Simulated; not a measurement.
## LaGaO3: ¹⁷O NMR of the central transition

Cell: a Materials Project structure (computed, not necessarily an observed phase), taken as it stands.

Space group Pnma (No. 62); a = 5.5463, b = 7.8505, c = 5.5942 Å.

| site | Wyckoff | site symmetry | x | y | z |
| --- | --- | --- | --- | --- | --- |
| La | 4c | .m. | 0.4952 | 0.2500 | 0.5081 |
| Ga | 4b | -1 | 0.0000 | 0.5000 | 0.5000 |
| O9 | 8d | 1 | 0.7444 | 0.4555 | 0.7458 |
| O10 | 4c | .m. | 0.4991 | 0.7500 | 0.9187 |

One atom of each set is listed.

All values are calculated (DFT, PBE, plane waves and PAW, scalar-relativistic, 420 eV cutoff, Γ-centred 5×3×5 k-points, Fermi–Dirac smearing 0.02 eV), not measured.

¹⁷O has I = 5/2 and Q = -25.58 mb (Pyykkö 2018); at 21.1 T its Larmor frequency is ν₀ = 121.8 MHz. Only the quadrupole interaction is simulated: positions count from each site's isotropic chemical shift, and J coupling is left out, as are shift anisotropy and dipolar coupling, which fast spinning averages.

Task: What does the ¹⁷O spectrum (fast magic-angle spinning) show for each site?

Result: 

```csv
site,first shell,C_Q (MHz),η,P_Q (MHz),δ_QIS (ppm),breadth (kHz)
O9,"2 Ga at 2.00–2.01 Å, angle 160°; also 4 La at 2.51–3.10 Å",-3.65,0.04,3.65,-5.38,1.42
O10,"2 Ga at 2.01 Å, 1 La at 2.39 Å; also 3 La at 2.79–3.21 Å",-3.73,0.22,3.76,-5.72,1.58
```

δ_QIS = −(ν_Q²/30ν₀²)[I(I+1) − 3/4](1 + η²/3) × 10⁶ ppm with ν_Q = 3|C_Q|/[2I(2I−1)]; it falls as 1/B₀² in ppm, and the breadth as 1/B₀ in kHz.

At O9 V_zz points along the line of its two bonds (within 5°).

Without spin–orbit coupling (the program notes it for La) the gradients can shift by some per cent, and by up to a factor of two, as the program warns.

The run took 39 s of wall time (39 s of CPU time) and 0.83 GiB at its peak, on 1 thread of Intel Xeon 6975P-C (Granite Rapids) (x86_64; 44 cores open to the job, memory cap 2.5 GiB, no GPU), a shared host with a load of 0.7 a core.
